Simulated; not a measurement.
# ScCd₃, vacancy hop by nudged elastic band

Launch command:

```bash
dft run input.yaml --threads 4 --pin off --max-ram 8192MiB --backend cpu --events-out ev --progress --plain --runs-dir out
```

The input file (plane waves):

```yaml
crystal:
  lattice:
    - [3.202207, 5.546384, 0.0]
    - [-3.202207, 5.546384, 0.0]
    - [0.0, 0.0, 9.8201]
  atoms:
    - { symbol: Sc, position: [0.32798129, 0.34026656, 0.12455549] }
    - { symbol: Sc, position: [0.66947008, 0.66578309, 0.3709629] }
    - { symbol: Cd, position: [0.83268416, 0.83037671, 0.12737835] }
    - { symbol: Cd, position: [0.17569345, 0.66095178, 0.37034914] }
    - { symbol: Cd, position: [0.33277599, 0.84227881, 0.1239433] }
    - { symbol: Cd, position: [0.17300517, 0.16183289, 0.3754369] }
    - { symbol: Cd, position: [0.66540699, 0.1673044, 0.37636632] }
    - { symbol: Sc, position: [0.33667012, 0.32817438, 0.62389534] }
    - { symbol: Sc, position: [0.66205713, 0.6693493, 0.87277184] }
    - { symbol: Cd, position: [0.83197137, 0.83119502, 0.62837135] }
    - { symbol: Cd, position: [0.16589128, 0.67183163, 0.87545196] }
    - { symbol: Cd, position: [0.33148893, 0.83629656, 0.62537664] }
    - { symbol: Cd, position: [0.16883181, 0.16266574, 0.87198355] }
    - { symbol: Cd, position: [0.82759896, 0.33475308, 0.62164896] }
    - { symbol: Cd, position: [0.6698195, 0.16682939, 0.87701744] }
kpoints:
  mp_grid: { grid: [3, 3, 2] }
magnetization:
  spin_polarized: false
scf:
  occupations: { method: fermi_dirac, width: 0.05 }
hamiltonian:
  pseudopotentials: { kind: paw }
  xc: pbe
basis:
  ecutwfc: 420
neb:
  images: 3
  relax_end_points: true
  climbing: true
  f_tol: 0.1
  max_iterations: 40
  order_check: false
  final_atoms:
    - { symbol: Sc, position: [0.32798129, 0.34026656, 0.12455549] }
    - { symbol: Sc, position: [0.66947008, 0.66578309, 0.3709629] }
    - { symbol: Cd, position: [0.83268416, 0.83037671, 0.12737835] }
    - { symbol: Cd, position: [0.17569345, 0.66095178, 0.37034914] }
    - { symbol: Cd, position: [0.33277599, 0.84227881, 0.1239433] }
    - { symbol: Cd, position: [0.17300517, 0.16183289, 0.3754369] }
    - { symbol: Cd, position: [0.66540699, 0.1673044, 0.37636632] }
    - { symbol: Sc, position: [0.33667012, 0.32817438, 0.62389534] }
    - { symbol: Sc, position: [0.66205713, 0.6693493, 0.87277184] }
    - { symbol: Cd, position: [0.83197137, 0.83119502, 0.62837135] }
    - { symbol: Cd, position: [0.16589128, 0.67183163, 0.87545196] }
    - { symbol: Cd, position: [0.33148893, 0.83629656, 0.62537664] }
    - { symbol: Cd, position: [-0.16706383, 0.33667159, 1.12671082] }
    - { symbol: Cd, position: [0.82759896, 0.33475308, 0.62164896] }
    - { symbol: Cd, position: [0.6698195, 0.16682939, 0.87701744] }
```

Origin of the cell: a database entry, scaled a little.

The cell is 1×1×2 cells of ScCd3 with one Cd taken out; atom 13 (Cd) hops into the empty site, 3.12 Å away before the end points are relaxed. All atoms were shaken by about 0.02 Å first.

Output (shortened):

```
Warning: neb: disabling space-group detection — the band's intermediate images generally break the endpoint symmetry, so no spatial operation reduces the k-mesh or symmetrises the density, ex […]
Pseudopotentials: kind: paw
Pseudopotential: Sc, paw, valence charge 11, recommended cutoff 420 eV (normal), Sc.paw
Pseudopotential: Cd, paw, valence charge 20, recommended cutoff 420 eV (normal), Cd.paw
Functional definition: PBE
  exchange = pbe_x(kappa = kappa, mu = beta*pi^2/3)
  correlation = pbe_c(beta = beta)
parallel-image band execution: 3 concurrent image workers
NEB image 0
Crystal: 15 atoms, lattice volume = 348.823 Å³
Basis set: ecut = 420 eV, 6849 PW (Γ), exchange–correlation on 90×90×144 points (8 copies of the dense FFT grid, shifted against one another)
Bands: 159, of which v1, the nominal top of the filled ones, is band 132 counted from 1 (131 counted from 0)
[… 6 lines left out …]
Initial density: superposition of atomic densities (neutral atoms: chi_scale 0, normalization atom), corrected by the library's trained network
Functional: x = pbe(κ = 0.804, μ = 0.219515), c = pbe(β = 0.066725)
SCF iter   1: F=—  HF=-99344.625355 eV  Δρ=2.08e-3  dr2=3.80e-2  defer=58
SCF iter   2: F=—  HF=-99344.623937 eV  Δρ=9.71e-4  dr2=4.80e-3  defer=91
SCF iter   3: F=—  HF=-99344.623766 eV  Δρ=6.48e-4  dr2=2.77e-3  defer=91
[… 2 lines left out …]
SCF iter   6: F=—  HF=-99344.623224 eV  Δρ=3.27e-5  dr2=6.51e-6  defer=91
SCF iter   7: F=—  HF=-99344.623224 eV  Δρ=1.12e-5  dr2=5.97e-7  defer=91
SCF iter   8: F=-99344.623224 eV  HF=-99344.623224 eV  Δρ=3.81e-6  dr2=6.84e-8
NEB iter   1: max|band force component| = 1.063e0 eV/Å  barrier→ = 0.8875 eV  barrier← = 0.8875 eV  Δτ_max = 0.2000 Å  (44 SCF iters)
NEB iter   2: max|band force component| = 3.453e-1 eV/Å  barrier→ = 0.4653 eV  barrier← = 0.4654 eV  CI = image 2  Δτ_max = 0.1549 Å  (27 SCF iters)
NEB iter   3: max|band force component| = 8.928e-2 eV/Å  barrier→ = 0.3496 eV  barrier← = 0.3496 eV  CI = image 2  Δτ_max = 0.0974 Å  (23 SCF iters)
NEB iter   4: max|band force component| = 1.720e-1 eV/Å  barrier→ = 0.3268 eV  barrier← = 0.3269 eV  CI = image 2  Δτ_max = 0.1069 Å  (8 SCF iters)
NEB iter   5: max|band force component| = 3.219e-2 eV/Å  barrier→ = 0.3252 eV  barrier← = 0.3252 eV  CI = image 2  Δτ_max = 0.0000 Å  (23 SCF iters)
--- NEB band (5 images, 5 band iterations, 125 SCF iterations, 35 more in tests of the images' electronic states and relaxations of end points) ---
  forward barrier  = 0.325173 eV
  backward barrier = 0.325240 eV
  lagrangian_above_aufbau_ev (what the smearing adds, to first order; not taken off the barriers): saddle image -0.044502 eV, end points -0.051988 and -0.051979 eV
  climbing image's point = of an order that was not read
  energies are F+E_penalty+E_count in eV, relative to image 0
  image     s (Å)  Δ vs image 0  max|band force component| (eV/Å)
      0    0.0000      0.000000                                 —
      1    0.8647      0.168300                          3.219e-2
  *   2    1.7293      0.325173                          1.108e-2
      3    2.5919      0.168922                          2.925e-2
      4    3.4546     -0.000067                                 —
```

The converged band:

```json
{"image": "0", "path over all atoms (Å)": "0.00", "ΔF (eV)": "0.000", "Cd x": "-0.04", "y": "1.80", "z (Å)": "8.61"}
{"image": "1", "path over all atoms (Å)": "0.86", "ΔF (eV)": "0.168", "Cd x": "-0.48", "y": "1.75", "z (Å)": "9.10"}
{"image": "2", "path over all atoms (Å)": "1.73", "ΔF (eV)": "0.325", "Cd x": "-0.90", "y": "1.56", "z (Å)": "9.82"}
{"image": "3", "path over all atoms (Å)": "2.59", "ΔF (eV)": "0.169", "Cd x": "-1.28", "y": "1.29", "z (Å)": "10.53"}
{"image": "4", "path over all atoms (Å)": "3.45", "ΔF (eV)": "0.000", "Cd x": "-1.54", "y": "0.95", "z (Å)": "11.02"}
```

Relaxed start, forces in eV/Å:

```xyz
15
Lattice="3.202 5.546 0.000 -3.202 5.546 0.000 0.000 0.000 9.820" Properties=species:S:1:pos:R:3:forces:R:3 pbc="T T T" image=0
Sc    0.038    3.674    1.221    0.017   -0.007    0.001
Sc    0.000    7.399    3.590   -0.002    0.000    0.005
Cd   -0.006    9.305    1.221   -0.006    0.000    0.000
Cd   -1.567    4.605    3.672    0.004   -0.001   -0.006
Cd   -1.652    6.448    1.222   -0.002    0.005   -0.001
Cd   -0.043    1.804    3.653   -0.002    0.001    0.004
Cd    1.619    4.686    3.652    0.000    0.002    0.003
Sc    0.011    3.695    6.131   -0.008    0.004    0.000
Sc   -0.001    7.400    8.672   -0.003    0.002   -0.006
Cd    0.000    9.226    6.131   -0.004   -0.006    0.001
Cd   -1.567    4.606    8.591    0.002   -0.001    0.006
Cd   -1.581    6.489    6.131    0.003    0.000    0.002
Cd   -0.044    1.804    8.610   -0.001    0.000   -0.004
Cd    1.578    6.487    6.132   -0.001    0.000   -0.001
Cd    1.618    4.687    8.611    0.002    0.000   -0.003
```

Highest image (2), forces in eV/Å:

```xyz
15
Lattice="3.202 5.546 0.000 -3.202 5.546 0.000 0.000 0.000 9.820" Properties=species:S:1:pos:R:3:forces:R:3 pbc="T T T" image=2
Sc    0.281    4.043    1.244    0.000   -0.011    0.000
Sc    0.033    7.349    3.678   -0.007    0.001    0.002
Cd    0.146    9.147    1.200   -0.003   -0.001   -0.006
Cd   -1.528    4.574    3.649   -0.001    0.001    0.001
Cd   -1.607    6.492    1.307   -0.007    0.001   -0.007
Cd   -0.050    1.891    3.569    0.001    0.001   -0.006
Cd    1.765    4.692    3.749    0.000    0.000    0.003
Sc    0.026    3.647    6.133    0.002    0.007   -0.002
Sc   -0.438    7.326    8.567    0.010   -0.006    0.000
Cd    0.007    9.158    6.162    0.000    0.001   -0.001
Cd   -1.588    4.448    8.610    0.002    0.002    0.006
Cd   -1.741    6.365    6.062    0.000    0.000   -0.003
Cd   -0.898    1.557    9.815    0.001   -0.003    0.000
Cd    1.591    6.536    6.242   -0.002    0.000    0.006
Cd    1.587    4.639    8.504    0.003    0.008    0.008
```

Relaxed end, forces in eV/Å:

```xyz
15
Lattice="3.202 5.546 0.000 -3.202 5.546 0.000 0.000 0.000 9.820" Properties=species:S:1:pos:R:3:forces:R:3 pbc="T T T" image=4
Sc   -0.002    3.708    1.139   -0.001    0.002    0.007
Sc   -0.003    7.387    3.679    0.002    0.009   -0.001
Cd   -0.002    9.206    1.219    0.000    0.003   -0.006
Cd   -1.584    4.618    3.681    0.001   -0.001   -0.003
Cd   -1.669    6.493    1.199    0.003   -0.002    0.006
Cd   -0.002    1.885    3.680    0.001   -0.005   -0.003
Cd    1.578    4.620    3.679    0.000   -0.006    0.000
Sc   -0.001    3.706    6.220   -0.003    0.001   -0.005
Sc    0.001    7.347    8.589   -0.001   -0.007    0.000
Cd   -0.003    9.204    6.140    0.002    0.005    0.007
Cd   -1.652    4.659    8.589    0.002    0.001    0.000
Cd   -1.667    6.491    6.158    0.002   -0.001   -0.002
Cd   -1.537    0.946   11.022   -0.005   -0.002    0.002
Cd    1.666    6.489    6.156   -0.005    0.002    0.001
Cd    1.648    4.658    8.590    0.000    0.001   -0.003
```

Barrier of this path: 0.33 eV forwards, 0.33 eV backwards, after 5 band iterations.

Caveats: the k mesh is coarse if the cell is a metal; a small cell with a neutral vacancy and no spin, whose shape can make like sites unlike; the cell is held at a rescaled volume, and strain moves barriers; the hop was drawn among near neighbours and need not be the easiest path; few images and a loose tolerance, and neither the top nor the ends were tested for their order.

Time: 7.7 min on 4 threads of Arm Neoverse V1, on a shared host, peak memory 2.7 GiB, from the program's own first density.
